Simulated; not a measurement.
Defect calculation, host AlAs

Level of theory: DFT PBE, scalar-relativistic, plane waves, PAW. (420 eV cutoff, 2×2×2 k-mesh, shifted by half a step, Gaussian smearing of 0.01 eV, collinear spin in charge 0 alone)

Host crystal, relaxed:

```yaml
crystal:
  lattice:
    - [0.00000, 2.86396, 2.86396]
    - [2.86396, 0.00000, 2.86396]
    - [2.86396, 2.86396, 0.00000]
  atoms:
    - { symbol: Al, position: [0.00000, 0.00000, 0.00000] }
    - { symbol: As, position: [0.75000, 0.75000, 0.75000] }
```

Supercell of 32 atoms, rows in host cell vectors: 3 -1 -1; -1 3 -1; -1 -1 3. Atoms relax at the host's cell, keeping the symmetry that the supercell leaves at the site. The cell is small, so energies carry finite-size errors of tenths of an eV. The host's Kohn–Sham gap is 1.50 eV. Atoms are taken from and returned to the elements' standard states. Charged cells are corrected for image charges with the computed static dielectric tensor (mean 11.6) and aligned with the host's potential at far atoms (alignment terms reach 0.12 eV; the program doubts the alignment in some charges, where it is up to 0.12 eV). No band-filling term is added, and the Fermi level counts from the host's valence band top.

The defect is a foreign atom on an Al site at (0.000, 0.000, 0.000) of the host cell.

```json
{"charge": "+1", "E_f at the valence band top (eV)": "0.43", "over the neutral state (eV)": "-1.52", "moment (μB)": "0.00", "largest move (Å)": "0.06", "atoms near the site": "4 As at 2.42 Å"}
{"charge": "0", "E_f at the valence band top (eV)": "1.94", "over the neutral state (eV)": "0.00", "moment (μB)": "0.50", "largest move (Å)": "0.03", "atoms near the site": "4 As at 2.45 Å"}
{"charge": "-1", "E_f at the valence band top (eV)": "3.71", "over the neutral state (eV)": "1.77", "moment (μB)": "0.00", "largest move (Å)": "0.02", "atoms near the site": "4 As at 2.46 Å"}
```

Among the charges computed the stable one is +1 at the valence band top and stays so across the gap. In charge -1 the extra carrier would gain by moving to a band edge of the host, so it isn't bound in the gap. In charge 0 the cell has partly filled bands: a level of the defect may be part filled, the carrier may sit in the host's bands, or levels may cross between the k points, so transitions that involve it are doubtful. Without the alignment that the program doubts, the level (+1/0) would lie at 1.50 eV, inside the gap, so these runs don't decide whether the defect changes charge there. Fractional moments come from partly filled bands of the small cell.

Q: Which element is it? Judge by the nearest distance in charge 0 and covalent radii.
A. Si
B. Ta
C. O
D. Be
E. C

A: A. The nearest neighbour is As at 2.45 Å, and the summed covalent radii with As are 2.15 Å for Be, 1.95 Å for C, 1.85 Å for O, 2.30 Å for Si, 2.89 Å for Ta, so Si fits best. Bonds can miss such sums by a tenth of an ångström or more.

Time and hardware: 7 of the runs behind this took 1.4 s to 1.9 min of wall time each (median 16 s), on 1 to 4 threads of Arm Neoverse V1 (where recorded). Among them: PBE single point, 13 s on 4 threads; PBE relaxation (3 runs), 33 s to 1.9 min each on 4 threads. Launch command of the longest: `dft run input.yaml --threads 4 --pin off --max-ram 6144MiB --backend cpu --events-out ev --progress --plain --runs-dir out`. This isn't a like-for-like benchmark. Some machines were shared with other jobs. The program was a development build.
